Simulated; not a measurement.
A surface is cut from this relaxed crystal of YAl$_{2}$Si$_{2}$:

```cif
data_structure
_symmetry_space_group_name_H-M 'P-3m1'
_symmetry_Int_Tables_number 164
_cell_length_a 4.2049
_cell_length_b 4.2049
_cell_length_c 6.5782
_cell_angle_alpha 90.000
_cell_angle_beta 90.000
_cell_angle_gamma 120.000
_cell_volume 100.73
loop_
_atom_site_label
_atom_site_type_symbol
_atom_site_symmetry_multiplicity
_atom_site_Wyckoff_symbol
_atom_site_fract_x
_atom_site_fract_y
_atom_site_fract_z
_atom_site_occupancy
Y1 Y 1 a 0.00000 0.00000 0.00000 1
Al1 Al 2 d 0.33333 0.66667 0.64477 1
Si1 Si 2 d 0.33333 0.66667 0.25970 1
```

Miller indices refer to the conventional cell of P-3m1 (No. 164), a = 4.205 Å, b = 4.205 Å, c = 6.578 Å, α = 90.00°, β = 90.00°, γ = 120.00°.

Consider the (001) slab of 10 planes, 11.3 Å thick with 15 Å of vacuum as cut; outer planes Al (top) and Al (bottom), all atoms relaxed.

The calculation used an electronic-structure code, DFT PBE, scalar-relativistic, plane waves, PAW. Settings: cutoff 420 eV, Γ-centred mesh 9×9×1 on the computed 10-atom cell, Gaussian smearing of 0.10 eV; no spin polarisation. A dipole correction removes the field between periodic images along c.

Question: Predict the surface energy (mean of both faces).

Answer: 0.84 J/m².

Question: Predict the work function.

Answer: 4.18 eV.

Question: The top two planes lie 0.628 Å apart in the bulk. How does relaxation change this?

Answer: The spacing becomes 0.328 Å (-47.9 %).

Wall-clock times, where recorded: PBE single point (2 runs, 5 to 10 atoms), 5.1 to 14 s each on one thread (processor not recorded); PBE relaxation (10 atoms), 61 s on one thread (processor not recorded); PBE cell relaxation (5 atoms), 2.1 min on one thread of Intel Xeon at 2.5 GHz (Skylake/Cascade Lake). The times give a sense of scale, and aren't a controlled comparison. Some hosts were shared, and the program was a development build.
